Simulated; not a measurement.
La:

```
La
1.0
     3.75000    0.00000    0.00000
    -1.87500    3.24760    0.00000
     0.00000    0.00000    6.07000
La
2
Cartesian
  1.8750 1.0825 4.5525
  0.0000 2.1651 1.5175
```

This isn't the form of La at room conditions, which is double hcp.

Base run:

- Program: an electronic-structure code
- Functional: PBEsol
- Potentials or basis: all-electron PAW datasets made for the crystal
- Cutoff: 260 eV
- Density cutoff: 1040 eV
- k mesh: 8 × 8 × 5
- Occupations: fermi-dirac, width 0.05 eV
- Spin: no spin polarisation

Its results: pressure -1.4 GPa.

Task: After a change of settings the same cell gave: pressure -4.3 GPa. Which change was it?
A. potentials or basis from all-electron PAW datasets made for the crystal to all-electron LAPW, inner shells corrected to Dirac's equation; cutoff from 260 eV to 120 eV; density cutoff from 1040 eV to 482 eV
B. functional from PBEsol to BLYP; potentials or basis from all-electron PAW datasets made for the crystal to all-electron LAPW, scalar-relativistic; cutoff from 260 eV to 120 eV; density cutoff from 1040 eV to 481 eV
C. functional from PBEsol to revPBE; potentials or basis from all-electron PAW datasets made for the crystal to all-electron LAPW, scalar-relativistic; cutoff from 260 eV to 121 eV; density cutoff from 1040 eV to 486 eV
D. potentials or basis from all-electron PAW datasets made for the crystal to all-electron LAPW, non-relativistic; cutoff from 260 eV to 114 eV; density cutoff from 1040 eV to 458 eV

Result: D.

Caveats: relativity is left out, which matters for the heavier elements (some runs).

Not every run made on this cell is shown here.

Run times: 13 timed runs behind this (inputs of 2 atoms) took 2.2 to 13 s of wall time each (median 5.5 s), on 2 threads of various AMD EPYC and Arm Neoverse processors. For example: BLYP band structure, 2.3 s; revPBE band structure, 2.3 s; PBE band structure, 2.4 s; PBEsol band structure (3 runs), 8.4 to 13 s each. Each time covers all that its run computed. The hosts were shared, and the program was a development build.
